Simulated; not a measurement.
The system is NiS2 (Vaesite).

```
Ni S
1.0
     5.68730    0.00000    0.00000
     0.00000    5.68730    0.00000
     0.00000    0.00000    5.68730
Ni S
4 8
Direct
  0.00000 0.50000 0.50000
  0.50000 0.50000 0.00000
  0.50000 0.00000 0.50000
  0.00000 0.00000 0.00000
  0.39550 0.10450 0.89550
  0.10450 0.89550 0.39550
  0.89550 0.39550 0.10450
  0.60450 0.60450 0.60450
  0.60450 0.89550 0.10450
  0.89550 0.10450 0.60450
  0.10450 0.60450 0.89550
  0.39550 0.39550 0.39550
```

Base run:

| Quantity | Value |
| --- | --- |
| Program | unnamed code |
| Functional | PBEsol |
| Potentials or basis | built-in PAW |
| Cutoff | 420 eV |
| Density cutoff | 1680 eV |
| k mesh | 5 × 5 × 5 |
| Occupations | fermi-dirac, width 0.05 eV |
| Spin | collinear spin, ferromagnetic start |
| Starting moments | [1.0, 1.0, 1.0, 1.0, 0.0, 0.0, 0.0, 0.0, 0.0, 0.0, 0.0, 0.0] μB |

Its results: band gap on the k mesh none (metal or under the smearing width); pressure -7.9 GPa; net moment -0.37 μB per cell; largest force 0.481 eV/Å.

Question: The run is repeated on the same cell with these changes: functional from PBEsol to LDA. What comes out?

Answer: Band gap on the k mesh none (metal or under the smearing width); pressure -11.2 GPa; net moment 0.00 μB per cell; largest force 0.450 eV/Å.

LDA binds more tightly than PBEsol, so the same cell stands under less pressure.

Caveats: the PAW data sets come from PBE, with cores solved anew for the run's functional, which leaves a small shift of forces and pressure.

Not every run made on this cell is shown here.

Wall-clock times with 12 atoms in the input: LDA band structure, 45 s on 4 threads of AMD EPYC 7R43 (Zen 3); PBEsol single point, 99 s on 4 threads of Intel Xeon Platinum 8259CL (Skylake/Cascade Lake). Launch command: `dft run input.yaml --threads 4 --pin off --max-ram 11264MiB --backend cpu --events-out ev --progress --plain --runs-dir out`. The times give a sense of scale, and aren't a controlled comparison. The hosts were shared, so the times are rough. The program was a development build.
